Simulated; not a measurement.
# HfS3: the cell at several levels of theory

Aim: relax HfS3, database structure with PBE-D3(BJ) and r2SCAN+rVV10 and see how far the functionals disagree on the cell.

Code: an electronic-structure code. PAW datasets, plane waves, zero pressure. The values are computed, spin-unpolarised, and not measurements.

## 1. The cell

Space group P2_1/m (No. 11), monoclinic; a = 5.134 Å, b = 3.599 Å, c = 9.169 Å, β = 97.6° in the conventional setting, 20.99 Å³ an atom. Around Hf lie 8 S at 2.58–2.72 Å; around S lie 1 S at 2.07 Å and 2 Hf at 2.59 Å; around S lie 4 Hf at 2.58–2.72 Å.

Coordinates:

Space group P2_1/m (No. 11). a = 5.134 Å, b = 3.599 Å, c = 9.169 Å, α = 90.00°, β = 97.56°, γ = 90.00°
```
atom  site  symmetry       x       y       z
  Hf    2e         m  0.2856  0.7500  0.6514
   S    2e         m  0.8757  0.7500  0.1782
   S    2e         m  0.2377  0.2500  0.4481
   S    2e         m  0.5272  0.2500  0.8220
```

## 2. Relaxing with PBE-D3(BJ)

input.yaml reads:

```yaml
crystal:
  lattice:
    - [5.1340115123, 0.0, 0.0]
    - [0.0, 3.59888445, 0.0]
    - [-1.205881944, 0.0, 9.0894540011]
  atoms:
    - { symbol: Hf, position: [0.28558485, 0.75, 0.65135954] }
    - { symbol: Hf, position: [0.71441515, 0.25, 0.34864046] }
    - { symbol: S, position: [0.87572904, 0.75, 0.17818478] }
    - { symbol: S, position: [0.12427096, 0.25, 0.82181522] }
    - { symbol: S, position: [0.23770236, 0.25, 0.44809899] }
    - { symbol: S, position: [0.76229764, 0.75, 0.55190101] }
    - { symbol: S, position: [0.52715722, 0.25, 0.82195145] }
    - { symbol: S, position: [0.47284278, 0.75, 0.17804855] }
kpoints:
  mp_grid: { grid: [4, 6, 4] }
hamiltonian:
  xc: pbe
  dispersion: d3bj
scf:
  occupations: { method: fermi_dirac, width: 0.02 }
relax:
  f_tol: 0.005
  cell: {}
```

The run is started by

```console
$ dft run input.yaml --threads 4 --pin off --max-ram 5529MiB --backend cpu --events-out ev --progress --plain --runs-dir out
```

Further steps of the session: Relaxing with r2SCAN+rVV10.

Q: Predict the outcome of this session. Wanted: for each run, a; b; c; β; volume; space group; SCF geometries.

**Answer**, as computed:

```
       level  a (Å)  b (Å)  c (Å)   β (°)  volume (Å³/atom)  space group  SCF geometries
  PBE-D3(BJ)  5.064  3.581  8.894  97.126            20.005       P2_1/m               7
r2SCAN+rVV10  5.104  3.597  8.985  97.435            20.445       P2_1/m               7
```

What this shows: From the start to the first minimum the volume moved by -4.7 %. The volume runs from PBE-D3(BJ) (least) to r2SCAN+rVV10 (most), a spread of 2.2 %, or 0.7 % in length if all axes shared it alike. The meshes differ: PBE-D3(BJ) 4×6×4, r2SCAN+rVV10 6×6×4.

Wall times with 8 atoms in the input: PBE-D3(BJ) relaxation, 43 s; r2SCAN+rVV10 relaxation, 2.1 min. They ran on 4 threads of Arm Neoverse V1. Each time covers all that its run computed. The hosts were shared, and the program was a development build.
